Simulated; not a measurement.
# Cu2O (Cuprite) (Pn-3m): equation of state, part 2 of 2

Earlier steps stand in the parts before.

## Step 7: Single point, PBEsol, 13.40 Å³/atom (volume scaled by 1.04)

The input, input.yaml:

```yaml
crystal:
  lattice:
    - [4.3160590603, 0.0, 0.0]
    - [0.0, 4.3160590603, 0.0]
    - [0.0, 0.0, 4.3160590603]
  atoms:
    - { symbol: Cu, position: [0.75, 0.25, 0.75] }
    - { symbol: Cu, position: [0.75, 0.75, 0.25] }
    - { symbol: Cu, position: [0.25, 0.75, 0.75] }
    - { symbol: Cu, position: [0.25, 0.25, 0.25] }
    - { symbol: O, position: [0.5, 0.5, 0.5] }
    - { symbol: O, position: [0.0, 0.0, 0.0] }
hamiltonian:
  xc: pbesol
  pseudopotentials: { kind: paw }
kpoints:
  mp_grid: { grid: [6, 6, 6] }
scf:
  occupations: { method: fermi_dirac, width: 0.05 }
output:
  forces: true
  stress: true
  eigenvalues: true
```

Potentials or basis: built-in PAW.

Run with:

```bash
$ dft run input.yaml --threads 2 --pin off --max-ram 5632MiB --backend cpu --events-out ev --progress --plain --runs-dir out
```

Output:

```text
Warning: RAYON_NUM_THREADS=2 ignored (pool sized by the plan → 2); use --threads N
Engine: dft, x86_64-unknown-linux-gnu
Pseudopotentials: kind: paw
Pseudopotential: Cu, paw, valence charge 19, recommended cutoff 420 eV (normal), Cu.paw
Pseudopotential: O, paw, valence charge 6, recommended cutoff 420 eV (normal), O.paw
Functional definition: PBEsol
  exchange = pbesol_x
  correlation = pbesol_c
Crystal: 6 atoms, lattice volume = 80.401 Å³
Basis set: ecut = 420 eV, 1575 PW (Γ), exchange–correlation on 60×60×60 points (8 copies of the dense FFT grid, shifted against one another)
Bands: 53, of which v1, the nominal top of the filled ones, is band 44 counted from 1 (43 counted from 0)
Symmetry: 48 space group operations
Space group: Pn-3m (ITA 224), of the structure as read, at distance tolerance 4.3e-5 Å
k-points: 20 of 216
Non-local potential: Cu, projectors of the file, l = 0: 3, l = 1: 2, l = 2: 3, l = 3: 1
Non-local potential: O, projectors of the file, l = 0: 2, l = 1: 2, l = 2: 1
PAW form: soft (Blöchl's): semilocal exchange-correlation on the pseudo side does not see the compensation charge
PAW frozen core: Cu, regenerated for the run's functional, and the local potential with it (the file was generated under x = pbe(κ = 0.804, μ = 0.2195149727645171), c = pbe(β = 0.06672455060314922))
PAW frozen core: O, regenerated for the run's functional, and the local potential with it (the file was generated under x = pbe(κ = 0.804, μ = 0.2195149727645171), c = pbe(β = 0.06672455060314922))
PAW one-centre angular grid: Cu, 590 points (default); XC on 64 Gauss nodes
PAW one-centre angular grid: O, 110 points (default); XC on 64 Gauss nodes
Initial density: superposition of atomic densities (neutral atoms: chi_scale 0, normalization atom), corrected by the library's trained network
Initial wavefunctions: pseudopotential atomic-orbital guess
Functional: x = pbesol(κ = 0.804, μ = 0.12345679012345678), c = pbesol(β = 0.046)
SCF iter   1: F=—  HF=-27473.867486 eV  |F-HF|=—  |Δ(HF+E_count)|=         —  Δρ=1.96e-2  dr2=2.04e-1  ethr=1.77e-3  ⟨swp⟩=6.1  Hψ=3839  notcnv=0  defer=3
preconditioner: auto → Resta (q_TF=auto, 2.770 Å⁻¹)  ε∞=11.4  [insulator: Δε(μ)=0.407 eV  Ē_g=9.612 eV  σ=0.050 eV  W_gap=0.95  n_scr=26 (ndim 8)  ℏωp=31.0 eV  f_vac=0.024  D(μ)=0.02/eV (n_scr^D=0)  ε∞_Penn≈11.4]
SCF iter   2: F=—  HF=-27473.835069 eV  |F-HF|=—  |Δ(HF+E_count)|=   3.24e-2  Δρ=9.84e-3  dr2=4.00e-2  ethr=2.32e-4  ⟨swp⟩=2.1  Hψ=1880  notcnv=0  defer=54
SCF iter   3: F=—  HF=-27473.820488 eV  |F-HF|=—  |Δ(HF+E_count)|=   1.46e-2  Δρ=3.92e-3  dr2=8.35e-3  ethr=4.54e-5  ⟨swp⟩=3.0  Hψ=1996  notcnv=0  defer=34
automatic band count: iteration 3 solves 52 bands in place of 53: the levels show a gap, and the empty bands left out lie too high to hold charge; the band table lists the bands solved (type scf.n_extra_bands for more)
SCF iter   4: F=—  HF=-27473.819186 eV  |F-HF|=—  |Δ(HF+E_count)|=   1.30e-3  Δρ=1.32e-3  dr2=1.23e-3  ethr=9.49e-6  ⟨swp⟩=1.8  Hψ=1167  notcnv=0  defer=34
SCF iter   5: F=—  HF=-27473.819004 eV  |F-HF|=—  |Δ(HF+E_count)|=   1.82e-4  Δρ=3.72e-4  dr2=6.57e-5  ethr=1.39e-6  ⟨swp⟩=2.2  Hψ=1318  notcnv=0  defer=34
SCF iter   6: F=—  HF=-27473.818927 eV  |F-HF|=—  |Δ(HF+E_count)|=   7.69e-5  Δρ=7.06e-5  dr2=3.35e-6  ethr=7.47e-8  ⟨swp⟩=2.0  Hψ=1511  notcnv=0  defer=34
SCF iter   7: F=—  HF=-27473.818928 eV  |F-HF|=—  |Δ(HF+E_count)|=   3.26e-7  Δρ=3.83e-5  dr2=9.54e-7  ethr=3.80e-9  ⟨swp⟩=2.5  Hψ=1527  notcnv=0  defer=34
SCF iter   8: F=-27473.818928 eV  HF=-27473.818928 eV  |F-HF|=3.44e-9  |Δ(HF+E_count)|=   4.32e-8  Δρ=3.40e-6  dr2=8.40e-9  ethr=1.14e-10  ⟨swp⟩=6.1  Hψ=4025  notcnv=0
SCF 1 converged in 8 iterations: F = -27473.818928 eV  dr2 = 8.40e-9
SCF converged after 8 iterations
Free energy (F): -27473.818928 eV
Harris-Foulkes:  -27473.818928 eV  (|F-HF|=3.44e-9)
Internal energy: -27473.818689 eV  (E = F + TS)
E sigma→0 (E₀):  -27473.818808 eV
Entropy (-TS):   -0.000239 eV (-0.040 meV/atom)
Fermi energy:    10.413922 eV
--- Per-component energies (eV) ---
  E_band       = -1885.038643
  E_kinetic    = 1540.422341
  E_local      = -20005.856707  (includes V_loc(G=0)·N_el)
  E_nonlocal   = 1686.239241
  E_hartree    = 8714.205000
  E_xc         = -492.180765
  E_vxc        = -635.821465  (∫ρ·V_xc dr)
  E_paw        = -6826.401904  (= ΣΔE_a)
  E_vpaw       = -1898.444075  (= ΣTr[D̂ρ^β])
  E_aug_tail   = 0.005587  (compensation charges beyond the density's cutoff)
  E_ewald      = -12091.146866
  E_core_change = 0.895385  (= ΣΔE_core)
  E_smearing   = -0.000239  (= −TS)
  E_closure    = -0.000000  (closes the sum)
  Σ components = -27473.818928   (vs F -27473.818928, Δ=0.00e0)
--- Forces (eV/Å), atoms counted from 1 ---
  atom   1  Cu     0.00000000    -0.00000000     0.00000000
  atom   2  Cu     0.00000000    -0.00000000     0.00000000
  atom   3  Cu     0.00000000    -0.00000000    -0.00000000
  atom   4  Cu     0.00000000    -0.00000000     0.00000000
  atom   5  O      0.00000000    -0.00000000    -0.00000000
  atom   6  O      0.00000000    -0.00000000     0.00000000
  max |Σ_I F_I| component: 8.10e-18 eV/Å
--- Stress (GPa, compression-positive) ---
       -7.354730       0.000000       0.000000
        0.000000      -7.354730       0.000000
        0.000000       0.000000      -7.354730
  P = ⅓ Tr σ = -7.3547 GPa (-73.547 kbar)
--- Band table (eV; the first three rows and the last of 20) ---
  k-point 0: bands = ["-101.4679", "-101.4666", "-101.4666", "-101.4666", "-59.1725", "-59.1606", "-59.1606", "-59.1606", "-58.9409", "-58.9409", "-58.9345", "-58.9345", "-58.9345", "-58.9316", "-58.9316", "-58.9316", "-9.6620", "-8.9686", "3.1462", "3.1462", "3.1462", "5.4641", "5.4944", "5.4944", "5.4944", "7.3134", "7.3134", "7.4218", "7.4218", "7.4218", "8.2699", "8.2699", "8.3696", "8.3696", "8.3696", "8.5107", "8.5107", "8.5107", "8.6979", "8.6979", "8.6979", "10.1575", "10.1575", "10.1575", "10.5702", "11.4371", "11.4371", "17.7884", "17.7884", "17.7884", "19.2685", "19.2685"]
  k-point 1: bands = ["-101.4678", "-101.4667", "-101.4667", "-101.4667", "-59.1717", "-59.1614", "-59.1605", "-59.1605", "-58.9405", "-58.9403", "-58.9349", "-58.9343", "-58.9343", "-58.9322", "-58.9317", "-58.9317", "-9.6148", "-9.0138", "3.2103", "3.2447", "3.2447", "4.9113", "5.2494", "5.2494", "5.9183", "7.3598", "7.4222", "7.4618", "7.6049", "7.6049", "8.2575", "8.2884", "8.3132", "8.4054", "8.4054", "8.4231", "8.5616", "8.5616", "8.5714", "8.6754", "8.6754", "9.3572", "10.0922", "10.0922", "10.8087", "11.8559", "12.2792", "17.3430", "17.6655", "17.6655", "17.9821", "18.6899"]
  k-point 2: bands = ["-101.4675", "-101.4669", "-101.4667", "-101.4667", "-59.1696", "-59.1635", "-59.1605", "-59.1605", "-58.9393", "-58.9386", "-58.9361", "-58.9340", "-58.9340", "-58.9339", "-58.9321", "-58.9321", "-9.4860", "-9.1387", "3.4136", "3.5086", "3.5086", "4.2959", "4.7633", "4.7633", "6.3660", "7.3262", "7.5022", "7.7199", "7.9140", "7.9140", "8.0831", "8.1430", "8.2276", "8.3392", "8.3617", "8.3617", "8.4844", "8.5258", "8.6042", "8.6042", "8.8363", "8.8363", "9.9171", "9.9171", "11.4588", "12.8080", "12.8980", "16.0663", "17.4186", "17.4186", "17.5691", "17.9417"]
  k-point 19: bands = ["-101.4671", "-101.4669", "-101.4669", "-101.4669", "-59.1730", "-59.1604", "-59.1604", "-59.1604", "-58.9403", "-58.9403", "-58.9403", "-58.9320", "-58.9320", "-58.9318", "-58.9318", "-58.9318", "-9.4935", "-9.0412", "3.2327", "3.2327", "3.2327", "4.6454", "4.6454", "4.6454", "7.0958", "7.0958", "7.0958", "7.7854", "7.7854", "8.0082", "8.0082", "8.0082", "8.3266", "8.3266", "8.3266", "8.5218", "8.5218", "8.5218", "8.6471", "8.6471", "9.1860", "9.6223", "9.6223", "9.6223", "12.5854", "12.5854", "12.5854", "14.8623", "14.8623", "14.8623", "17.0032", "17.3985"]
```

Wall time 3.5 s (2 threads of Intel Xeon Platinum 8259CL at 2.50GHz (Skylake/Cascade Lake), shared host); peak memory 0.45 GiB.

What came out:

| Item | Value |
| --- | --- |
| Free energy | -27473.8189 eV |
| Pressure | -7.4 GPa |
| Band gap on the k mesh | 0.41 eV, direct |

Caveat: the pressure holds a Pulay correction of +0.4 GPa for the finite cutoff; the PAW data sets come from PBE, with cores solved anew for the run's functional, which leaves a small shift of forces and pressure.

## Step 8: Single point, PBEsol, 13.66 Å³/atom (volume scaled by 1.06)

Changes to input.yaml since step 7:

```diff
@@ -2,5 +2,5 @@
   lattice:
-    - [4.3160590603, 0.0, 0.0]
-    - [0.0, 4.3160590603, 0.0]
-    - [0.0, 0.0, 4.3160590603]
+    - [4.3435506235, 0.0, 0.0]
+    - [0.0, 4.3435506235, 0.0]
+    - [0.0, 0.0, 4.3435506235]
   atoms:
```

Run with:

```bash
$ dft run input.yaml --threads 2 --pin off --max-ram 5632MiB --backend cpu --events-out ev --progress --plain --runs-dir out
```

It took 3.9 s on 2 threads of Intel Xeon Platinum 8259CL at 2.50GHz (Skylake/Cascade Lake), shared host; peak memory 0.45 GiB.

The run converged. Its results:

| Property | Result |
| --- | --- |
| Free energy | -27473.7398 eV |
| Pressure | -9.1 GPa |
| Band gap on the k mesh | 0.37 eV, direct |

Caveat: the pressure holds a Pulay correction of +0.4 GPa for the finite cutoff; the PAW data sets come from PBE, with cores solved anew for the run's functional, which leaves a small shift of forces and pressure.

## Step 9: Equation of state, PBEsol

Potentials or basis: built-in PAW.

This step only gathers the single runs of the series.

Results:

```yaml
Equilibrium_volume: 12.55 Å³/atom
Bulk_modulus: 131 GPa
Pressure_derivative_of_the_bulk_modulus: 4.8
```

Energy against volume, from the lowest point:
```tsv
volume (Å³/atom)	energy (meV/atom)
12.112	6.38
12.369	0.85
12.627	0.00
12.885	3.28
13.142	10.32
13.400	20.62
13.658	33.81
```

Caveat: the run has no spin polarisation.

## Step 10: Against experiment

Step 9. A measured bulk modulus of Cu2O is 112 GPa (quoted in “Phonons, Nature of Bonding and Their Relation to Anomalous Thermal Expansion Behavior of M2O (M=Au, Ag, Cu)”, 2013, arxiv:1311.4701); the calculated 131 GPa misses it by +16.6 %. The fit is for a static lattice scaled at fixed shape and fixed fractional positions.
